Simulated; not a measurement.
Input of a run:

The input input.yaml:

```yaml
crystal:
  lattice:
    - [3.99, 0.0, 0.0]
    - [0.0, 3.99, 0.0]
    - [0.0, 0.0, 5.01]
  atoms:
    - { symbol: Pb, position: [0.5, 0.0, 0.76] }
    - { symbol: Pb, position: [0.0, 0.5, 0.24] }
    - { symbol: O, position: [0.5, 0.5, 0.0] }
    - { symbol: O, position: [0.0, 0.0, 0.0] }
hamiltonian:
  xc: pbe
  pseudopotentials: { kind: paw, source: dft }
kpoints:
  mp_grid: { grid: [7, 7, 6] }
  band_path:
    path:
      - [[0.0, 0.0, 0.0], [0.0, 0.5, 0.0], [0.5, 0.5, 0.0], [0.0, 0.0, 0.0], [0.0, 0.0, 0.5], [0.0, 0.5, 0.5], [0.5, 0.5, 0.5], [0.0, 0.0, 0.5]]
      - [[0.0, 0.5, 0.0], [0.0, 0.5, 0.5]]
      - [[0.5, 0.5, 0.0], [0.5, 0.5, 0.5]]
    npoints: 14
scf:
  occupations: { method: fermi_dirac, width: 0.05 }
  n_extra_bands: 10
output:
  forces: true
  stress: true
  eigenvalues: true
  fatbands: false
```

Potentials or basis: built-in PAW earlier set.

Run with:

```console
$ dft run input.yaml --threads 2 --pin off --max-ram 5632MiB --backend cpu --events-out ev --progress --plain --runs-dir out
```

Question: What does it give for the band gap along the path?

Answer: 1.15 eV, indirect (least direct gap 2.11 eV).

Question: Predict the band gap on the k mesh.

Answer: 1.41 eV, indirect (least direct gap 2.39 eV).

Levels at the corners of the path, in eV from the valence-band top:
| point | band 26 | band 27 | band 28 | band 29 | band 30 | band 31 |
| --- | --- | --- | --- | --- | --- | --- |
| Γ | -1.57 | -1.57 | -0.01 | 2.43 | 5.54 | 5.54 |
| X | -2.90 | -1.65 | -1.65 | 3.39 | 3.39 | 6.62 |
| M | -1.67 | -0.96 | -0.96 | 1.15 | 1.15 | 5.26 |
| Γ | -1.57 | -1.57 | -0.01 | 2.43 | 5.54 | 5.54 |
| Z | -1.60 | -1.60 | -0.94 | 2.06 | 3.94 | 3.94 |
| R | -2.87 | -0.98 | -0.98 | 3.08 | 3.08 | 6.24 |
| A | -2.26 | -0.96 | -0.96 | 3.41 | 3.41 | 4.77 |
| Z | -1.60 | -1.60 | -0.94 | 2.06 | 3.94 | 3.94 |
| X | -2.90 | -1.65 | -1.65 | 3.39 | 3.39 | 6.62 |
| R | -2.87 | -0.98 | -0.98 | 3.08 | 3.08 | 6.24 |
| M | -1.67 | -0.96 | -0.96 | 1.15 | 1.15 | 5.26 |
| A | -2.26 | -0.96 | -0.96 | 3.41 | 3.41 | 4.77 |

Caveat: the k mesh misses the band edges, so the gap on the mesh is wider than the one along the path; spin-orbit coupling is left out, which as a rule narrows the gap of such compounds by several tenths of an eV. PBE gaps usually lie below the measured ones, often by a third to a half.

Timing: the PBE band structure behind this (4 atoms in its input) needed 20 s of wall time on 2 threads of Arm Neoverse V2, with a peak memory of 0.83 GiB. The host was shared, so the time is rough. The program was a development build.
